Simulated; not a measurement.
# GdB2: how the settings move a single-point run

Aim: see which settings change the result for GdB2, by how much, and at what cost.

Computed with an electronic-structure code (reference: DFT, PBE, all-electron LAPW, scalar-relativistic, unless a step's input says otherwise).

**1. The system as given**

It takes space group P6/mmm (No. 191, hexagonal). The conventional cell has a = 3.315 Å, b = 3.315 Å, c = 3.936 Å, α = 90.00°, β = 90.00°, γ = 120.00°. Gd (site symmetry 6/mmm) is surrounded by 12 B at 2.75 Å. B (site symmetry -6m2) has 3 B at 1.91 Å and 6 Gd at 2.75 Å as nearest neighbours.

As a file:

```
Gd B
1.0
     3.31500    0.00000    0.00000
    -1.65750    2.87087    0.00000
     0.00000    0.00000    3.93600
Gd B
1 2
Direct
  0.00000 0.00000 0.00000
  0.33333 0.66667 0.50000
  0.66667 0.33333 0.50000
```

**2. Reference**

The input, input.yaml:

```yaml
crystal:
  lattice:
    - [3.315, 0.0, 0.0]
    - [-1.6575, 2.8708742135, 0.0]
    - [0.0, 0.0, 3.936]
  atoms:
    - { symbol: Gd, position: [0.0, 0.0, 0.0] }
    - { symbol: B, position: [0.3333333333, 0.6666666667, 0.5] }
    - { symbol: B, position: [0.6666666667, 0.3333333333, 0.5] }
kpoints:
  mp_grid: { grid: [12, 12, 9] }
scf:
  occupations: { method: fermi_dirac, width: 0.03 }
hamiltonian:
  xc: pbe
  pseudopotentials: { kind: all_electron, lapw: { basis_error: 0.001 } }
output:
  forces: true
  stress: true
  eigenvalues: false
  populations: true
  dos: { projected: true, de: 0.1, e_range: [-8, 5] }
```

Started as:

```
$ dft run input.yaml --threads 2 --pin off --max-ram 6144MiB --backend cpu --events-out ev --progress --plain --runs-dir out
```

Excerpt of the output:

```text
[...]
Basis set: ecut = 255.22580606353154 eV, 353 PW (Γ), exchange–correlation at level 2
[...]
k-points: 95 of 1296
[...]
SCF iter   1: F=—  HF=-308040.203642 eV  |F-HF|=—  |Δ(HF+E_count)|=         —  Δρ=5.18e-2  dr2=2.22e0  ethr=5.05e-3  ⟨swp⟩=2.0  Hψ=18434  notcnv=0
preconditioner: auto → Kerker (q_TF=auto, 2.802 Å⁻¹)  [metal: Δε(μ)=0.000 eV  Ē_g=9.483 eV  σ=0.030 eV  W_gap=0.00  n_scr=20 (ndim 8)  ℏωp=28.5 eV  f_vac=0.000  D(μ)=33.51/eV (n_scr^D=1322)]
SCF iter   2: F=—  HF=-308044.337541 eV  |F-HF|=—  |Δ(HF+E_count)|=    4.13e0  Δρ=1.30e-1  dr2=1.19e1  ethr=5.05e-3  ⟨swp⟩=2.2  Hψ=7824  notcnv=0  recentre
[...]
SCF iter  21: F=—  HF=-308039.747757 eV  |F-HF|=—  |Δ(HF+E_count)|=   5.29e-8  Δρ=2.19e-6  dr2=1.10e-9  ethr=1.56e-11  ⟨swp⟩=2.0  Hψ=8132  notcnv=0
SCF iter  22: F=-308039.747757 eV  HF=-308039.747757 eV  |F-HF|=4.99e-8  |Δ(HF+E_count)|=  4.66e-10  Δρ=1.98e-6  dr2=2.07e-9  ethr=4.91e-12 (applied; sched 2.49e-12)  ⟨swp⟩=2.3  Hψ=8163  notcnv=0
[...]
SCF converged after 22 iterations
Free energy (F): -308039.747757 eV
[...]
E sigma→0 (E₀):  -308039.714548 eV
[...]
Fermi energy:    15.734658 eV
[...]
  P = ⅓ Tr σ = -9.6994 GPa (-96.994 kbar)
[...]
```

It took 15 s on 2 threads of Intel Xeon Platinum 8488C (Sapphire Rapids), shared host; peak memory 0.51 GiB.

**3. Changing settings: mp_grid.shift [0.5, 0.5, 0.5], occupations.method gaussian, occupations.width 0.15**

input.yaml, as its differences from that of step 2:

```diff
@@ -10,5 +10,5 @@
 kpoints:
-  mp_grid: { grid: [12, 12, 9] }
+  mp_grid: { grid: [12, 12, 9], shift: [0.5, 0.5, 0.5] }
 scf:
-  occupations: { method: fermi_dirac, width: 0.03 }
+  occupations: { method: gaussian, width: 0.15 }
 hamiltonian:
@@ -21,2 +21 @@
   populations: true
-  dos: { projected: true, de: 0.1, e_range: [-8, 5] }
```

Started as:

```
$ dft run input.yaml --threads 2 --pin off --max-ram 6144MiB --backend cpu --events-out ev --progress --plain --runs-dir out
```

The log of the run:

```text
Warning: crystal.symmetry: narrowed to the stabiliser of the k-point mesh — unitary ops 24 → 8; excluded 16 operations that carry a point of the 12×12×9 mesh (shift [0.5, 0.5, 0.5]) off the mesh (the run samples exactly the mesh kpoints.mp_grid names, as under crystal.symmetry.detect: false, and its converged state has the mesh's symmetry, not the crystal's; ε∞, the Born charges and the force constants of a linear response (`dielectric:` by the response, `phonons.method: dfpt`) are averaged over those of the crystal's operations that the state keeps within a tolerance, where `mesh_tensors`, `unaveraged_element` or `gamma_mean_max_change_ev_ang2` stands beside them; a row that `dielectric.field_direction` solves alone is averaged likewise, with nothing beside; a Γ-centred mesh of equal divisions is mapped onto itself by every operation and keeps the whole group, as does a half-shifted one under kpoints.further_shifts: images)
settings of this run that can trade accuracy for cost: output.eigenvalues: false. Do not mix this run's numbers with those of runs without the same settings; the input reference describes each key
Gd: projections on atomic orbitals take those of the free atom 1s2 2s2 2p6 3s2 3p6 3d10 4s2 4p6 4d10 4f7 5s2 5p6 5d1 6s2, of charge +0.00 (hamiltonian.pseudopotentials.projection_atoms)
B: projections on atomic orbitals take those of the free atom 1s2 2s2 2p1, of charge +0.00 (hamiltonian.pseudopotentials.projection_atoms)
LAPW: plane waves up to 8.185 Å⁻¹, error target 1.0e-3 eV per atom; small_component_spin mean_spin; B in spheres of 0.957 Å, 5 of its electrons in bands, Dirac shells []; Gd in spheres of 1.471 Å, 34 of its electrons in bands, Dirac shells []
band count auto-derived: 29 (N_el = 44.0; filled up to band 22; 27 by the electrons, moments and atoms)
Engine: dft
Pseudopotentials: kind: all_electron
Pseudopotential: Gd, LAPW, valence charge 34, Koelling and Harmon's equation, gaussian nucleus
Pseudopotential: B, LAPW, valence charge 5, Koelling and Harmon's equation, gaussian nucleus
Functional definition: PBE
  parameter kappa = 0.804
  parameter beta = 0.06672455060314922
  exchange = pbe_x(kappa = kappa, mu = beta*pi^2/3)
  correlation = pbe_c(beta = beta)
Crystal: 3 atoms, lattice volume = 37.459 Å³
Basis set: ecut = 255.22580606353154 eV, 353 PW (Γ), exchange–correlation at level 2
Bands: 29, of which v1, the nominal top of the filled ones, is band 22 counted from 1 (21 counted from 0)
Symmetry: 8 space group operations
k-points: 210 of 1296
Non-local potential: Gd, projectors of the file, none
Non-local potential: B, projectors of the file, none
Initial density: superposition of atomic densities (chi_scale 0.1, normalization cell, long waves kept (reshape's long-wave potential 0.00 eV rms))
Initial wavefunctions: plane waves of lowest kinetic energy (no species holds an atomic orbital)
Functional: x = pbe(κ = 0.804, μ = 0.2195149727645171), c = pbe(β = 0.06672455060314922)
iter 1 solved again at ethr=5.08e-3 eV; its pass at ethr=1.00e-1 eV (dr2=2.23e0 eV) is discarded
SCF iter   1: F=—  HF=-308040.339089 eV  |F-HF|=—  |Δ(HF+E_count)|=         —  Δρ=5.19e-2  dr2=2.24e0  ethr=5.08e-3  ⟨swp⟩=2.0  Hψ=40748  notcnv=0
preconditioner: auto → Kerker (q_TF=auto, 2.802 Å⁻¹)  [metal: Δε(μ)=0.000 eV  Ē_g=9.475 eV  σ=0.150 eV  W_gap=0.00  n_scr=20 (ndim 8)  ℏωp=28.5 eV  f_vac=0.000  D(μ)=30.52/eV (n_scr^D=1130)]
SCF iter   2: F=—  HF=-308043.733749 eV  |F-HF|=—  |Δ(HF+E_count)|=    3.39e0  Δρ=1.22e-1  dr2=1.03e1  ethr=5.08e-3  ⟨swp⟩=2.1  Hψ=17239  notcnv=0  recentre
SCF iter   3: F=—  HF=-308040.368000 eV  |F-HF|=—  |Δ(HF+E_count)|=    3.37e0  Δρ=5.34e-2  dr2=2.48e0  ethr=5.08e-3  ⟨swp⟩=2.0  Hψ=16742  notcnv=0
SCF iter   4: F=—  HF=-308040.183284 eV  |F-HF|=—  |Δ(HF+E_count)|=   1.85e-1  Δρ=4.20e-2  dr2=1.40e0  ethr=5.08e-3  ⟨swp⟩=2.0  Hψ=16008  notcnv=0
SCF iter   5: F=—  HF=-308040.012078 eV  |F-HF|=—  |Δ(HF+E_count)|=   1.71e-1  Δρ=3.20e-2  dr2=8.75e-1  ethr=3.17e-3  ⟨swp⟩=2.0  Hψ=16362  notcnv=0
SCF iter   6: F=—  HF=-308039.868431 eV  |F-HF|=—  |Δ(HF+E_count)|=   1.44e-1  Δρ=1.60e-2  dr2=2.25e-1  ethr=1.99e-3  ⟨swp⟩=2.0  Hψ=18370  notcnv=0
SCF iter   7: F=—  HF=-308039.863074 eV  |F-HF|=—  |Δ(HF+E_count)|=         —  Δρ=1.41e-2  dr2=1.83e-1  ethr=5.12e-4  ⟨swp⟩=2.0  Hψ=16613  notcnv=0
the basis was enlarged: its passes take 939.8 KiB over the memory plan, 2 of 2 planned eigensolver slots
SCF iter   8: F=—  HF=-308039.861987 eV  |F-HF|=—  |Δ(HF+E_count)|=   1.09e-3  Δρ=1.08e-2  dr2=1.10e-1  ethr=4.15e-4  ⟨swp⟩=2.0  Hψ=16604  notcnv=0
SCF iter   9: F=—  HF=-308039.849673 eV  |F-HF|=—  |Δ(HF+E_count)|=   1.23e-2  Δρ=5.35e-3  dr2=2.69e-2  ethr=2.50e-4  ⟨swp⟩=2.0  Hψ=17719  notcnv=0
SCF iter  10: F=—  HF=-308039.861702 eV  |F-HF|=—  |Δ(HF+E_count)|=   1.20e-2  Δρ=4.53e-3  dr2=8.06e-3  ethr=6.12e-5  ⟨swp⟩=2.0  Hψ=18058  notcnv=0  recentre
SCF iter  11: F=—  HF=-308039.846751 eV  |F-HF|=—  |Δ(HF+E_count)|=   1.50e-2  Δρ=2.50e-3  dr2=5.87e-3  ethr=1.83e-5  ⟨swp⟩=2.0  Hψ=18029  notcnv=0
iter 12 solved again at ethr=2.82e-7 eV; its pass at ethr=1.33e-5 eV (dr2=1.24e-4 eV) is discarded
SCF iter  12: F=—  HF=-308039.846854 eV  |F-HF|=—  |Δ(HF+E_count)|=   1.03e-4  Δρ=6.13e-4  dr2=1.24e-4  ethr=2.82e-7  ⟨swp⟩=2.0  Hψ=30487  notcnv=0
SCF iter  13: F=—  HF=-308039.847248 eV  |F-HF|=—  |Δ(HF+E_count)|=   3.94e-4  Δρ=7.27e-4  dr2=2.52e-4  ethr=2.81e-7  ⟨swp⟩=2.9  Hψ=18254  notcnv=0  recentre
SCF iter  14: F=—  HF=-308039.846997 eV  |F-HF|=—  |Δ(HF+E_count)|=   2.52e-4  Δρ=5.81e-4  dr2=8.55e-5  ethr=2.81e-7  ⟨swp⟩=2.0  Hψ=18064  notcnv=0
SCF iter  15: F=—  HF=-308039.846944 eV  |F-HF|=—  |Δ(HF+E_count)|=   5.28e-5  Δρ=2.53e-4  dr2=3.10e-5  ethr=1.94e-7  ⟨swp⟩=2.0  Hψ=18070  notcnv=0
SCF iter  16: F=—  HF=-308039.846943 eV  |F-HF|=—  |Δ(HF+E_count)|=   1.02e-6  Δρ=1.02e-4  dr2=4.14e-6  ethr=7.04e-8  ⟨swp⟩=2.0  Hψ=18064  notcnv=0
SCF iter  17: F=—  HF=-308039.846944 eV  |F-HF|=—  |Δ(HF+E_count)|=   7.43e-7  Δρ=5.87e-5  dr2=2.29e-6  ethr=9.42e-9  ⟨swp⟩=2.0  Hψ=18069  notcnv=0
SCF iter  18: F=—  HF=-308039.846947 eV  |F-HF|=—  |Δ(HF+E_count)|=   2.77e-6  Δρ=7.37e-5  dr2=3.26e-6  ethr=5.21e-9  ⟨swp⟩=2.9  Hψ=18284  notcnv=0  recentre
SCF iter  19: F=—  HF=-308039.846946 eV  |F-HF|=—  |Δ(HF+E_count)|=   8.00e-7  Δρ=5.09e-5  dr2=1.47e-6  ethr=5.21e-9  ⟨swp⟩=2.0  Hψ=18064  notcnv=0
SCF iter  20: F=—  HF=-308039.846944 eV  |F-HF|=—  |Δ(HF+E_count)|=   1.50e-6  Δρ=1.72e-5  dr2=1.45e-7  ethr=3.35e-9  ⟨swp⟩=2.0  Hψ=18064  notcnv=0
SCF iter  21: F=—  HF=-308039.846944 eV  |F-HF|=—  |Δ(HF+E_count)|=   5.29e-8  Δρ=1.40e-5  dr2=5.51e-8  ethr=3.30e-10  ⟨swp⟩=2.0  Hψ=18064  notcnv=0
SCF iter  22: F=-308039.846944 eV  HF=-308039.846944 eV  |F-HF|=8.96e-9  |Δ(HF+E_count)|=   2.68e-9  Δρ=8.38e-6  dr2=2.52e-8  ethr=1.25e-10  ⟨swp⟩=2.0  Hψ=18064  notcnv=0
SCF 1 converged in 22 iterations: F = -308039.846944 eV  dr2 = 2.52e-8
SCF converged after 22 iterations
Free energy (F): -308039.846944 eV
Harris-Foulkes:  -308039.846944 eV  (|F-HF|=8.96e-9)
Internal energy: -308039.559554 eV  (E = F + TS)
E sigma→0 (E₀):  -308039.703249 eV
Entropy (-TS):   -0.287390 eV (-95.797 meV/atom)
Fermi energy:    15.751309 eV
--- Per-component energies (eV) ---
  E_band       = -3220.484798
  E_kinetic    = 334705.202435
  E_xc         = -7018.451416
  E_electrostatic = -635726.310573  (all electrons and nuclei)
  E_smearing   = -0.287390  (= −TS)
  E_closure    = 0.000000  (closes the sum)
  E_atoms      = -308018.152937  (free atoms, spherical and without spin; not in F)
  Σ components = -308039.846944   (vs F -308039.846944, Δ=0.00e0)
  Basis errors (estimates in eV, not in F): energy 5.1e-4 per atom: plane waves 4.3e-4 (2.3e-4 summed), levels above the bands 3.7e-235, relativity 1.6e-8, radial functions 8.5e-5, core shells 1.3e-6; eigenvalues (radial functions only) 1.6e-6; not estimated: angular momenta, meshes, grids; target (lapw.basis_error) 1.0e-3; muffin-tin radii B 0.957 Å, Gd 1.471 Å
--- Forces (eV/Å), atoms counted from 1 ---
  atom   1  Gd     0.00000000     0.00000000     0.00000000
  atom   2  B      0.00008875    -0.00005124     0.00000000
  atom   3  B     -0.00008875     0.00005124     0.00000000
  max |Σ_I F_I| component: 0.00e0 eV/Å
--- Stress (GPa, compression-positive) ---
      -12.831223       0.001415       0.000000
        0.001415     -12.829589       0.000000
        0.000000       0.000000      -2.454531
  P = ⅓ Tr σ = -9.3718 GPa (-93.718 kbar)
--- Löwdin populations: 3 sites ---
  site symbol       q [e]
     0     Gd     63.4974
     1      B      5.2348
     2      B      5.2348
  spilling = 0.000445 (of n_electrons = 74.000000)
settings of this run that can trade accuracy for cost: output.eigenvalues: false. Do not mix this run's numbers with those of runs without the same settings; the input reference describes each key
```

Wall time 40 s (2 threads of Intel Xeon Platinum 8488C (Sapphire Rapids), shared host); peak memory 0.76 GiB.

Changing the k-point mesh and smearing moves the energy by +3.8 meV/atom (σ→0 values), and the pressure goes from -9.7 to -9.4 GPa. More than one kind of setting changed, and this run alone doesn't tell their shares apart.

**4. Comparison**

| run | ending | energy change | pressure (GPa) | gap (eV) | force (eV/Å) | cycles | time |
| --- | --- | --- | --- | --- | --- | --- | --- |
| reference | converged | 0 | -9.7 | 0.00 | 0.00 | 22 | 15 s |
| 1: mp_grid.shift [0.5, 0.5, 0.5], occupations.method gaussian, occupations.width 0.15 | converged | +3.8 meV/atom (σ→0) | -9.4 | 0.00 | 0.00 | 22 | 40 s |

Times don't compare one to one where runs were asked for different outputs or read a saved state (see the inputs); cycles may leave out searches for a lower state.

Residual by cycle in the longest SCF loop of each run; runs are numbered as in the table. The quantity is the density residual dr2, in eV.

| cycle | reference | run 1 |
| --- | --- | --- |
| 1 | 2.22 | 2.24 |
| 3 | 2.47 | 2.48 |
| 5 | 0.88 | 0.875 |
| 7 | 0.0892 | 0.183 |
| 9 | 0.136 | 0.0269 |
| 11 | 0.00509 | 0.00587 |
| 12 | 7.1e-4 | 1.2e-4 |
| 14 | 5.9e-5 | 8.6e-5 |
| 16 | 2.8e-6 | 4.1e-6 |
| 18 | 5.1e-8 | 3.3e-6 |
| 20 | 6.9e-9 | 1.4e-7 |
| 22 | 2.1e-9 | 2.5e-8 |

What this shows: Changing the k-point mesh and smearing moves the energy by +3.8 meV/atom (σ→0 values), and the pressure goes from -9.7 to -9.4 GPa. More than one kind of setting changed, and this run alone doesn't tell their shares apart. The reference leaves spin out although Gd can carry a moment, so its state need not be the lowest.
